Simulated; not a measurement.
Mn: competing structures

Theory: DFT PBEsol, scalar-relativistic, plane waves, PAW. Settings: cutoff 420 eV, Γ-centred meshes no coarser than 0.19 Å⁻¹ for metals and 0.3 Å⁻¹ for insulators (2π included), Gaussian smearing.

Temperature and zero-point effects are left out. Only the structures computed here compete, so a lower one can exist. The k mesh leaves about 4 meV/atom of noise in metals. The element's standard structure lies lower still and isn't among these. Magnetic atoms first started from parallel or listed moments, and other orders weren't tried. A dash marks a run without spin. The functional can misorder magnetic and non-magnetic phases.

```
 #                 started from         space group  atoms  V (Å³/atom)  ΔE (meV/atom)  gap on mesh (eV)  net m per atom / largest site m (μB)
 1                database cell  P6_3/mmc (No. 194)      2         10.3              0              0.00                                     -
 2                    dhcp type  P6_3/mmc (No. 194)      4         10.3              0              0.00                                     -
 3     beta-tungsten (A15) type     Pm-3n (No. 223)      8         10.4              6              0.00                                     -
 4           samarium (9R) type      R-3m (No. 166)      3         10.3              6              0.00                                     -
 5                     fcc type     Fm-3m (No. 225)      1         10.4             33              0.00                                     -
 6                   omega type    P6/mmm (No. 191)      3         10.4             47              0.00                                     -
 7                     bcc type     Im-3m (No. 229)      1         10.5            116              0.00                           0.63 / 0.61
 8  alpha-gallium type, changed       Fmmm (No. 69)      2         10.9            354              0.00                                     -
 9        simple hexagonal type    P6/mmm (No. 191)      1         10.9            607              0.00                                     -
10                beta-tin type  I4_1/amd (No. 141)      2         11.1            668              0.00                           0.00 / 0.00
11    alpha-boron type, changed      R-3m (No. 166)     12         12.3            840              0.00                                     -
12       graphite type, changed  P6_3/mmc (No. 194)      4         12.4            892              0.00                                     -
13            simple cubic type     Pm-3m (No. 221)      1         11.4            949              0.00                                     -
14    lonsdaleite type, changed    P6/mmm (No. 191)      2         13.3           1104              0.00                                     -
15                 diamond type     Fd-3m (No. 227)      2         14.5           1485              0.00                                     -
```

The first two are tied within the noise. The first: Space group P6_3/mmc (No. 194), hexagonal, a = 2.451 Å, c = 3.966 Å. Mn is coordinated by 12 Mn at 2.44–2.45 Å.

```xyz
2
Lattice="2.4514 0.0000 0.0000 -1.2257 2.1230 0.0000 0.0000 0.0000 3.9656" Properties=species:S:1:pos:R:3 pbc="T T T"
Mn    1.2257    0.7077    2.9742
Mn    0.0000    1.4153    0.9914
```

The second: Space group P6_3/mmc (No. 194), hexagonal, a = 2.453 Å, c = 7.918 Å. Around Mn on Wyckoff site a (2 atoms of the primitive cell) lie 12 Mn at 2.43–2.45 Å; around Mn on Wyckoff site d (2 atoms of the primitive cell) lie 12 Mn at 2.43–2.45 Å.

Timing: 24 of the runs behind this (PBEsol cell relaxation) took 8.9 s to 14 min of wall time each (median 33 s), on 1 to 4 threads of Arm Neoverse V2 (where recorded). Some hosts were shared, and the program was a development build.
